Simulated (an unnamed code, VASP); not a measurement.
## B32P31 (V_P) in two plane-wave programs

One calculation is typed for both programs; each brings its own data sets. How far apart do they land? Of the first pair: The structure shown is the start of the unnamed-code relaxation below; VASP solves that cell, so the two are compared at the walk's first step.

Program: the unnamed code. Level of theory: plane waves, with VASP 6.6.1 beside it; r2SCAN. Results are calculated unless marked as measured.

### Step 1. Set-up

The cell holds 63 atoms: 32 B and 31 P. Cell: a = 9.073 Å, b = 9.073 Å, c = 9.073 Å, α = 90.0°, β = 90.0°, γ = 90.0°. It derives from BP (BP (F-43m)). Nearest the centre at fractional (0.375, 0.375, 0.625): B15 at 1.92 Å, B22 at 1.94 Å, B29 at 1.95 Å, B8 at 2.01 Å, P60 at 3.16 Å, P35 at 3.18 Å, P38 at 3.20 Å, P34 at 3.20 Å. The cell carries charge −1.

As a file:

```cif
data_structure
_symmetry_space_group_name_H-M 'P 1'
_symmetry_Int_Tables_number 1
_cell_length_a 9.0727
_cell_length_b 9.0727
_cell_length_c 9.0727
_cell_angle_alpha 90.000
_cell_angle_beta 90.000
_cell_angle_gamma 90.000
_cell_volume 746.82
loop_
_atom_site_label
_atom_site_type_symbol
_atom_site_fract_x
_atom_site_fract_y
_atom_site_fract_z
_atom_site_occupancy
B1 B 0.99901 0.99721 0.00465 1
B2 B 0.99565 0.25187 0.25282 1
B3 B 0.24476 0.00096 0.24858 1
B4 B 0.24944 0.25157 0.99475 1
B5 B 0.00040 0.00184 0.49482 1
B6 B 0.99986 0.24795 0.74489 1
B7 B 0.25047 0.00067 0.75545 1
B8 B 0.24609 0.24639 0.49857 1
B9 B 0.00475 0.50263 0.00094 1
B10 B 0.00200 0.74652 0.24622 1
B11 B 0.25147 0.50131 0.25515 1
B12 B 0.25055 0.75405 0.00370 1
B13 B 0.99963 0.50219 0.49496 1
B14 B 0.99532 0.75164 0.74760 1
B15 B 0.25419 0.49734 0.74761 1
B16 B 0.25266 0.74868 0.50464 1
B17 B 0.50137 0.00527 0.00081 1
B18 B 0.49803 0.24501 0.24871 1
B19 B 0.74886 0.00338 0.25420 1
B20 B 0.74896 0.25280 0.00463 1
B21 B 0.50338 0.99918 0.49572 1
B22 B 0.49592 0.25258 0.75267 1
B23 B 0.74607 0.00053 0.75383 1
B24 B 0.74888 0.25522 0.50138 1
B25 B 0.50099 0.49507 0.99775 1
B26 B 0.50334 0.75409 0.24843 1
B27 B 0.75080 0.49860 0.25527 1
B28 B 0.74964 0.74535 0.00293 1
B29 B 0.50182 0.49482 0.49954 1
B30 B 0.50003 0.75320 0.75449 1
B31 B 0.74738 0.49642 0.74673 1
B32 B 0.75365 0.74990 0.50413 1
P33 P 0.12081 0.12725 0.12221 1
P34 P 0.12878 0.37161 0.37285 1
P35 P 0.37921 0.12796 0.37698 1
P36 P 0.37410 0.38022 0.12653 1
P37 P 0.11981 0.12680 0.62541 1
P38 P 0.12253 0.37249 0.87076 1
P39 P 0.36959 0.12567 0.87419 1
P40 P 0.13032 0.62501 0.12356 1
P41 P 0.12218 0.87027 0.37520 1
P42 P 0.37685 0.63002 0.37632 1
P43 P 0.37033 0.87633 0.12760 1
P44 P 0.12065 0.62163 0.62524 1
P45 P 0.12334 0.87569 0.86979 1
P46 P 0.37185 0.62939 0.87389 1
P47 P 0.37467 0.87861 0.62915 1
P48 P 0.62917 0.12853 0.12424 1
P49 P 0.62990 0.37338 0.37308 1
P50 P 0.88029 0.12382 0.37599 1
P51 P 0.87321 0.36979 0.12483 1
P52 P 0.62543 0.12563 0.63046 1
P53 P 0.62596 0.37425 0.88037 1
P54 P 0.86999 0.12275 0.87452 1
P55 P 0.87137 0.37732 0.62844 1
P56 P 0.61966 0.62627 0.12550 1
P57 P 0.62095 0.87288 0.37192 1
P58 P 0.87377 0.61976 0.37618 1
P59 P 0.87832 0.87302 0.12107 1
P60 P 0.62179 0.62057 0.62434 1
P61 P 0.62864 0.87197 0.87219 1
P62 P 0.87023 0.62392 0.87755 1
P63 P 0.87681 0.87780 0.62939 1
```

### Step 2. The unnamed code: relaxation, r2SCAN

The unnamed code runs on its PAW soft_1 files.

The two programs are compared at the cell with which this relaxation starts, whose forces are those of its first step.

Contents of input.yaml:

```yaml
crystal:
  lattice:
    - [4.53637082, 0.0, 0.0]
    - [0.0, 0.0, -4.53637082]
    - [0.0, 4.53637082, 0.0]
  atoms:
    - { symbol: B, position: [0.0, 0.0, 0.0] }
    - { symbol: B, position: [0.0, 0.5, 0.5] }
    - { symbol: B, position: [0.5, 0.0, 0.5] }
    - { symbol: B, position: [0.5, 0.5, 0.0] }
    - { symbol: P, position: [0.25, 0.25, 0.25] }
    - { symbol: P, position: [0.25, 0.75, 0.75] }
    - { symbol: P, position: [0.75, 0.25, 0.75] }
    - { symbol: P, position: [0.75, 0.75, 0.25] }
  supercell: [2, 2, 2]
  defects: [{ vacancy: 15 }]
total_charge: -1
basis:
  ecutwfc: 500
  xc_grid: 2
hamiltonian:
  xc: r2scan
  pseudopotentials: { kind: paw, paw: { folder: soft_1 } }
kpoints:
  mp_grid: { grid: [1, 1, 1], shift: [0.25, 0.25, 0.25] }
magnetization:
  spin_polarized: true
  initial_magnetization: 2
  spin_locking: { lock_magnetization: hard }
scf:
  occupations: { method: fixed }
  max_iter: 60
output:
  forces: true
  charged_corrections: { epsilon: 9.31, static_epsilon: 9.42 }
relax:
  f_tol: 0.02
  max_steps: 80
  random_displacement: { amplitude: 0.05, seed: 8449 }
checkpoint:
  write: "../qm1_M2.relax.run"
  compress: false
  write_wavefunctions: true
  write_every: 100000
```

The run is started by

```sh
$ dft run input.yaml --threads 4 --pin off --max-ram 7536MiB --backend cpu --events-out ev --progress --plain --runs-dir out
```

Numbers of over 12 decimals in the logs are rounded to 6 here.

The log of the run:

```text
Warning: This run holds its total moment fixed (magnetization.spin_locking.lock_magnetization: hard) and mixes its density by anderson or broyden (scf.mixing.algorithm, typed or taken by auto). Slabs with a fixed moment have converged under broyden above another state at the same moment, at the default mixing steps and at smaller ones, and under scf.lower_state_search: standard, light or off a state that such a mixer [...]
Engine: dft, aarch64-unknown-linux-gnu
Pseudopotentials: kind: paw
Pseudopotential: B, paw, valence charge 3, recommended cutoff 500 eV (meta_gga), soft_1/B.paw
Pseudopotential: P, paw, valence charge 5, recommended cutoff 500 eV (meta_gga), soft_1/P.paw
Functional definition: r2SCAN
  parameter k0 = 0.174
  parameter k1 = 0.065
  parameter a1 = 4.9479
  exchange = r2scan_x(k0 = k0, k1 = k1, a1 = a1)
  correlation = r2scan_c
Crystal: 63 atoms, lattice volume = 746.819 Å³
Basis set: ecut = 500 eV, 18949 PW (Γ), exchange–correlation on 144×144×144 points (8 copies of the dense FFT grid, shifted against one another)
Bands: 190, of which v1, the nominal top of the filled ones, is band 126 counted from 1 (125 counted from 0)
Symmetry: 1 space group operations
k-points: 1
Non-local potential: B, projectors of the file, l = 0: 2, l = 1: 2, l = 2: 1
Non-local potential: P, projectors of the file, l = 0: 2, l = 1: 2, l = 2: 1
PAW form: soft (Blöchl's): semilocal exchange-correlation on the pseudo side does not see the compensation charge
PAW frozen core: B, regenerated for the run's functional (the file was generated under x = pbe(κ = 0.804, μ = 0.219515), c = pbe(β = 0.066725))
PAW frozen core: P, regenerated for the run's functional (the file was generated under x = pbe(κ = 0.804, μ = 0.219515), c = pbe(β = 0.066725))
PAW one-centre angular grid: B, 302 points (default); XC on 223 of its mesh's 2233 points in the sphere
PAW one-centre angular grid: P, 302 points (default); XC on 160 Gauss nodes
Initial density: superposition of atomic densities (chi_scale 0.1, normalization cell)
Starting moments: Σ|m| = 2 μB on 63 of 63 sites
Initial wavefunctions: pseudopotential atomic-orbital guess
Functional: x = r2scan, c = r2scan; τ floored in thin density (d = 2e-4 eV/Å³)
SCF iter   1: F=—  HF=-28567.091576 eV  |F-HF|=—  |Δ(HF+E_count)|=         —  Δρ=4.22e-2 (↑4.22e-2 ↓4.18e-2)  dr2=5.54e1  dr2_τ=1.64e0  dr2_m=1.81e-1  M=2.000 μB ∫|m|=2.013 μB  β_m=1.20  ethr=3.10e-3  ⟨swp⟩=6.0  Hψ=1352  notcnv=0  defer=118
preconditioner: auto → Resta (q_TF=auto, 2.276 Å⁻¹)  ε∞=4.5  [insulator: Δε(μ)=0.022 eV  Ē_g=11.547 eV  n_scr=146 (ndim 8)  ℏωp=21.6 eV  f_vac=0.000  ε∞_Penn≈4.5]
spin=Collinear: Resta preconditioning applied to the charge; magnetization (m = ρ↑ − ρ↓) channel mixes plain (no charge-response kernel on spin).
SCF iter   2: F=—  HF=-28560.575380 eV  |F-HF|=—  |Δ(HF+E_count)|=    6.52e0  Δρ=2.90e-2 (↑2.90e-2 ↓2.89e-2)  dr2=2.50e1  dr2_τ=5.44e-2  dr2_m=1.28e-2  M=2.000 μB ∫|m|=2.302 μB  β_m=1.20  ethr=3.10e-3  ⟨swp⟩=2.5  Hψ=631  notcnv=0  defer=117  κ⁻¹=1.0e0(r=1)
SCF iter   3: F=—  HF=-28556.945405 eV  |F-HF|=—  |Δ(HF+E_count)|=    3.63e0  Δρ=1.06e-2 (↑1.06e-2 ↓1.06e-2)  dr2=3.02e0  dr2_τ=1.33e-2  dr2_m=1.92e-2  M=2.000 μB ∫|m|=2.716 μB  β_m=1.20  ethr=3.10e-3  ⟨swp⟩=3.0  Hψ=546  notcnv=0  defer=117  κ⁻¹=6.8e-2(r=2)
SCF iter   4: F=—  HF=-28556.960619 eV  |F-HF|=—  |Δ(HF+E_count)|=   1.52e-2  Δρ=5.22e-3 (↑5.22e-3 ↓5.01e-3)  dr2=8.18e-1  dr2_τ=2.58e-3  dr2_m=4.54e-3  M=2.000 μB ∫|m|=2.923 μB  β_m=1.20  ethr=1.20e-3  ⟨swp⟩=4.0  Hψ=548  notcnv=0  defer=121  κ⁻¹=8.0e-3(r=3)
SCF iter   5: F=—  HF=-28556.903304 eV  |F-HF|=—  |Δ(HF+E_count)|=   5.73e-2  Δρ=1.52e-3 (↑1.28e-3 ↓1.52e-3)  dr2=3.78e-2  dr2_τ=7.08e-4  dr2_m=5.62e-3  M=2.000 μB ∫|m|=3.135 μB  β_m=1.20  ethr=3.25e-4  ⟨swp⟩=3.5  Hψ=600  notcnv=0  defer=123  κ⁻¹=1.0e-3(r=4)
SCF iter   6: F=—  HF=-28556.945404 eV  |F-HF|=—  |Δ(HF+E_count)|=   4.21e-2  Δρ=8.59e-4 (↑8.59e-4 ↓8.05e-4)  dr2=1.36e-2  dr2_τ=2.52e-4  dr2_m=7.53e-4  M=2.000 μB ∫|m|=3.164 μB  β_m=1.20  ethr=1.50e-5  ⟨swp⟩=4.0  Hψ=527  notcnv=0  defer=124  κ⁻¹=2.5e-4(r=5)
SCF iter   7: F=—  HF=-28556.952967 eV  |F-HF|=—  |Δ(HF+E_count)|=   7.56e-3  Δρ=4.29e-4 (↑4.09e-4 ↓4.29e-4)  dr2=3.62e-3  dr2_τ=7.21e-5  dr2_m=2.62e-5  M=2.000 μB ∫|m|=3.161 μB  β_m=1.20  ethr=5.39e-6  ⟨swp⟩=3.5  Hψ=512  notcnv=0  defer=124  κ⁻¹=7.5e-5(r=6)
[...]
k-point 0 ↓: bands = [... 122 lower, 8.2275, 8.2780, 8.6694, 10.6111, 10.8518, 10.8643, 10.8912, 11.0918, ... 60 higher]
--- Relaxed structure (5 steps of the walk, 4 accepted, 0 SCFs on fresh bases) ---
  F+E_penalty+E_count = -28559.07868409 eV   max|allowed force component| = 7.508e-3 eV/Å
  atoms:
    - { symbol: B, position: [-0.000486136, 0.00010778, 0.000140458] }
    - { symbol: B, position: [-0.000746989, 0.250674, 0.250015] }
    - { symbol: B, position: [0.250462, -0.000463897, 0.250327] }
    - { symbol: B, position: [0.248928, 0.250269, 0.00026039] }
    - { symbol: P, position: [0.125026, 0.125272, 0.126028] }
    - { symbol: P, position: [0.126243, 0.373790, 0.377042] }
    - { symbol: P, position: [0.373648, 0.126020, 0.376549] }
    - { symbol: P, position: [0.374774, 0.375035, 0.125701] }
    - { symbol: B, position: [-0.000452791, -0.000474161, 0.501275] }
    - { symbol: B, position: [3.7504435952948334e-5, 0.250057, 0.749939] }
    - { symbol: B, position: [0.249098, 7.979977304969639e-5, 0.749475] }
    - { symbol: B, position: [0.239546, 0.238549, 0.490348] }
    - { symbol: P, position: [0.125762, 0.126020, 0.624468] }
    - { symbol: P, position: [0.125414, 0.375667, 0.875167] }
    - { symbol: P, position: [0.373082, 0.128247, 0.872473] }
    - { symbol: B, position: [-0.000985795, 0.499042, 0.0010833] }
    - { symbol: B, position: [-2.321795142143785e-5, 0.749649, 0.250791] }
    - { symbol: B, position: [0.249819, 0.499131, 0.251190] }
    - { symbol: B, position: [0.250752, 0.750329, 0.000957518] }
    - { symbol: P, position: [0.125488, 0.624716, 0.125880] }
    - { symbol: P, position: [0.125551, 0.874849, 0.376345] }
    - { symbol: P, position: [0.375346, 0.621983, 0.378219] }
    - { symbol: P, position: [0.374123, 0.875575, 0.125513] }
    - { symbol: B, position: [0.000381051, 0.499126, 0.500618] }
    - { symbol: B, position: [-0.000330028, 0.749738, 0.749583] }
    - { symbol: B, position: [0.241424, 0.507577, 0.761738] }
    - { symbol: B, position: [0.250073, 0.748376, 0.500891] }
    - { symbol: P, position: [0.127358, 0.622033, 0.626167] }
    - { symbol: P, position: [0.125265, 0.874975, 0.875351] }
    - { symbol: P, position: [0.373860, 0.624037, 0.875035] }
    - { symbol: P, position: [0.374736, 0.874716, 0.625546] }
    - { symbol: B, position: [0.498589, 0.000613921, -0.000531535] }
    - { symbol: B, position: [0.499127, 0.250060, 0.250836] }
    - { symbol: B, position: [0.749359, 9.098843488071833e-5, 0.250308] }
    - { symbol: B, position: [0.748859, 0.251041, -0.000360522] }
    - { symbol: P, position: [0.624156, 0.125786, 0.125135] }
    - { symbol: P, position: [0.624366, 0.375633, 0.376231] }
    - { symbol: P, position: [0.875269, 0.125255, 0.375799] }
    - { symbol: P, position: [0.874642, 0.374796, 0.125431] }
    - { symbol: B, position: [0.498662, 6.870243828167828e-5, 0.499898] }
    - { symbol: B, position: [0.504459, 0.245787, 0.755172] }
    - { symbol: B, position: [0.748689, 0.000603785, 0.749378] }
    - { symbol: B, position: [0.749512, 0.250234, 0.499701] }
    - { symbol: P, position: [0.621731, 0.128206, 0.623852] }
    - { symbol: P, position: [0.622782, 0.376159, 0.873564] }
    - { symbol: P, position: [0.874345, 0.125790, 0.874952] }
    - { symbol: P, position: [0.874917, 0.375040, 0.625579] }
    - { symbol: B, position: [0.499000, 0.500160, 0.000265339] }
    - { symbol: B, position: [0.498767, 0.749703, 0.250487] }
    - { symbol: B, position: [0.750261, 0.499028, 0.249797] }
    - { symbol: B, position: [0.749161, 0.750017, -3.484328687995775e-5] }
    - { symbol: P, position: [0.624515, 0.624832, 0.125738] }
    - { symbol: P, position: [0.624544, 0.874961, 0.376063] }
    - { symbol: P, position: [0.875059, 0.624713, 0.376279] }
    - { symbol: P, position: [0.874820, 0.875062, 0.125625] }
    - { symbol: B, position: [0.510906, 0.507466, 0.492344] }
    - { symbol: B, position: [0.498937, 0.748796, 0.749750] }
    - { symbol: B, position: [0.749494, 0.500178, 0.749832] }
    - { symbol: B, position: [0.750136, 0.750311, 0.501565] }
    - { symbol: P, position: [0.624223, 0.624028, 0.624702] }
    - { symbol: P, position: [0.623785, 0.875306, 0.874593] }
    - { symbol: P, position: [0.874962, 0.624847, 0.875325] }
    - { symbol: P, position: [0.874712, 0.875571, 0.624917] }
```

The job ended after 2.6 min (4 threads of Arm Neoverse V1, shared host; peak memory 2.4 GiB).

### Step 3. VASP: single point, r2SCAN, start cell, pair 1

The same cell, functional and mesh now go to VASP, with its own data sets.

Lines of VASP's logs that name or quote its potential files are left out.

Contents of INCAR:

```
SYSTEM = B32P31
PREC = Accurate
ENCUT = 460
EDIFF = 1E-06
NELM = 200
ISMEAR = 0
SIGMA = 0.01
LREAL = Auto
ALGO = Normal
METAGGA = R2SCAN
LASPH = .TRUE.
NELECT = 252
NBANDS = 176
ISPIN = 2
MAGMOM = 0 0.02 0.03 0 0.03 0.01 0.01 0.27 0.02 0 0.01 0.02 0.01 0.02 0.25 0.01 -0.01 0.01 0 -0.01 0.01 -0.15 -0.01 0 0 0.02 0.02 0 0.25 0.01 0 0.02 -0 -0 -0 -0 -0 -0 0 -0 -0 -0 0.01 -0 -0 -0 -0 -0 -0 -0 0.01 0 0 -0 -0 -0 -0 -0 0 -0 -0 -0 0.01
LORBIT = 11
LWAVE = .FALSE.
LCHARG = .FALSE.
ISIF = 2
ISYM = 0
NUPDOWN = 2
GGA_COMPAT = .FALSE.
LMIXTAU = .TRUE.
NCORE = 2
```

Contents of POSCAR:

```
B32P31
1.0
    9.0727416343      0.0000000000      0.0000000000
    0.0000000000      0.0000000000     -9.0727416343
    0.0000000000      9.0727416343      0.0000000000
B P
32 31
Direct
    0.9990060336      0.9972126397      0.0046490908
    0.9956518105      0.2518720462      0.2528212631
    0.2447612959      0.0009581448      0.2485825223
    0.2494371703      0.2515736799      0.9947485554
    0.0004045084      0.0018445362      0.4948226436
    0.9998593589      0.2479486456      0.7448869672
    0.2504732408      0.0006749889      0.7554490447
    0.2460896706      0.2463913434      0.4985652829
    0.0047510446      0.5026303166      0.0009385256
    0.0020001672      0.7465192191      0.2462244700
    0.2514705138      0.5013087756      0.2551474618
    0.2505507256      0.7540500188      0.0036966775
    0.9996253613      0.5021940648      0.4949584349
    0.9953194964      0.7516407140      0.7475975040
    0.2541931748      0.4973396336      0.7476101793
    0.2526611131      0.7486753480      0.5046406240
    0.5013732545      0.0052747011      0.0008145278
    0.4980336906      0.2450146923      0.2487147867
    0.7488582034      0.0033761570      0.2542035355
    0.7489609287      0.2528049505      0.0046285899
    0.5033781611      0.9991750013      0.4957245760
    0.4959238543      0.2525776763      0.7526668647
    0.7460700715      0.0005285062      0.7538272637
    0.7488804679      0.2552177824      0.5013756793
    0.5009932150      0.4950688757      0.9977485306
    0.5033407964      0.7540926741      0.2484315206
    0.7508042524      0.4986014352      0.2552695859
    0.7496426410      0.7453464755      0.0029306467
    0.5018155684      0.4948172428      0.4995368746
    0.5000311023      0.7531954811      0.7544899079
    0.7473761817      0.4964214988      0.7467317238
    0.7536478251      0.7498954863      0.5041296429
    0.1208130953      0.1272523837      0.1222128927
    0.1287800366      0.3716136903      0.3728516843
    0.3792098506      0.1279571321      0.3769757961
    0.3741031253      0.3802174843      0.1265311023
    0.1198089887      0.1268036770      0.6254134890
    0.1225265796      0.3724924765      0.8707613772
    0.3695894951      0.1256701718      0.8741946282
    0.1303188218      0.6250050127      0.1235572493
    0.1221767405      0.8702712276      0.3751971716
    0.3768531209      0.6300203654      0.3763162380
    0.3703279709      0.8763349956      0.1276002389
    0.1206454503      0.6216305090      0.6252366957
    0.1233376905      0.8756872311      0.8697907775
    0.3718529785      0.6293851660      0.8738876648
    0.3746728538      0.8786112645      0.6291500662
    0.6291661584      0.1285274118      0.1242438113
    0.6299039728      0.3733758919      0.3730805016
    0.8802922338      0.1238235415      0.3759894349
    0.8732059524      0.3697918595      0.1248331591
    0.6254303527      0.1256319254      0.6304577195
    0.6259621655      0.3742521431      0.8803745683
    0.8699936930      0.1227472406      0.8745170225
    0.8713747529      0.3773225490      0.6284401375
    0.6196612035      0.6262721048      0.1254997713
    0.6209549690      0.8728755121      0.3719185596
    0.8737717131      0.6197578667      0.3761760378
    0.8783178582      0.8730163736      0.1210721130
    0.6217928634      0.6205676550      0.6243371881
    0.6286430530      0.8719661949      0.8721901625
    0.8702346345      0.6239232007      0.8775501740
    0.8768085018      0.8778008149      0.6293881420
```

Contents of KPOINTS:

```
Points of the shifted mesh
1
Reciprocal
 0.2500000000  0.2500000000  0.2500000000 1
```

PAW data sets: B and P (PBE family, release 64).

The run is started by

```sh
$ mpirun -np 8 vasp_std
```

The log of the run:

```text
[banner, memory and clock lines left out]
running    8 mpi-ranks, on    1 nodes
[...]
|                                                                             |
|               ----> ADVICE to this user running VASP <----                  |
|                                                                             |
|     You enforced a specific xc type in the INCAR file but a different       |
|     [... a line on the potential file left out ...]
|     I HOPE YOU KNOW WHAT YOU ARE DOING!                                     |
|                                                                             |

 LDA part: xc-table for (None), standard interpolation
 POSCAR, INCAR and KPOINTS ok, starting setup
[...]
entering main loop
       N       E                     dE             d eps       ncg     rms          rms(c)
DAV:   1     0.604597540623E+03    0.60460E+03   -0.10587E+05   704   0.120E+03
DAV:   2    -0.510969008868E+03   -0.11156E+04   -0.10482E+04   848   0.217E+02
DAV:   3    -0.585646235039E+03   -0.74677E+02   -0.73495E+02   872   0.524E+01
DAV:   4    -0.587235401706E+03   -0.15892E+01   -0.15770E+01   880   0.813E+00
DAV:   5    -0.587278826194E+03   -0.43424E-01   -0.43308E-01   856   0.122E+00BRMIX: very serious problems
 the old and the new charge density differ
 old charge density:   251.00000 new  252.00000
    0.444E+01
DAV:   6    -0.558090590377E+03    0.29188E+02   -0.32597E+01   776   0.111E+01    0.270E+01
DAV:   7    -0.521004495378E+03    0.37086E+02   -0.83042E+00   872   0.618E+00    0.535E+00
DAV:   8    -0.525598867648E+03   -0.45944E+01   -0.10547E+01   768   0.750E+00    0.250E+00
DAV:   9    -0.528833919211E+03   -0.32351E+01   -0.17460E+00   792   0.365E+00    0.132E+00
[...]
DAV:  18    -0.528857428789E+03   -0.45069E-05   -0.16059E-06   512   0.309E-03    0.330E-03
DAV:  19    -0.528857430439E+03   -0.16499E-05   -0.69958E-07   472   0.209E-03    0.157E-03
DAV:  20    -0.528857430679E+03   -0.23958E-06   -0.17093E-07   456   0.113E-03
   1 F= -.52885743E+03 E0= -.52885743E+03  d E =-.215878E-48  mag=     2.0000
```

OUTCAR, selected parts (step 3):

```text
  FREE ENERGIE OF THE ION-ELECTRON SYSTEM (eV)
  ---------------------------------------------------
  free  energy   TOTEN  =      -528.8574306787 eV

  energy  without entropy=     -528.8574306787  energy(sigma->0) =     -528.85743068

 magnetization (x)
# of ion       s       p       d       tot
------------------------------------------
    1        0.000   0.001   0.000   0.001
    2        0.008   0.015   0.000   0.023
    3        0.008   0.019   0.000   0.027
    4        0.001   0.003   0.000   0.004
    5        0.007   0.016   0.000   0.023
    6        0.001   0.005   0.000   0.007
    7        0.001   0.004   0.000   0.005
    8        0.071   0.262   0.000   0.333
    9        0.003   0.017   0.000   0.020
   10        0.001   0.002   0.000   0.003
   11        0.002   0.006   0.000   0.008
   12        0.007   0.019   0.000   0.025
   13        0.002   0.007   0.000   0.009
[...]
--------------------------------------------------
tot          0.252   0.713   0.000   0.964

[... 1 further part left out ...]
```

The run ends at a pressure of 1.44 GPa, with forces up to 2.0 eV/Å.

[end of part 1 of 2]

[Lines on the potential files, build, host, timing and source positions are cut from VASP's logs without a mark.]

[Logs are printed without paths, hosts, clocks, repeated set-up lines and the standing remarks that a program may print on its own settings, such as how far it seeks lower states.]

[Hosts, paths, dates, database ids (printed as entryN), source tags and the programs' standing remarks are cut or masked in the printed files.]

[VASP runs that did not converge can be left out without a line of their own.]
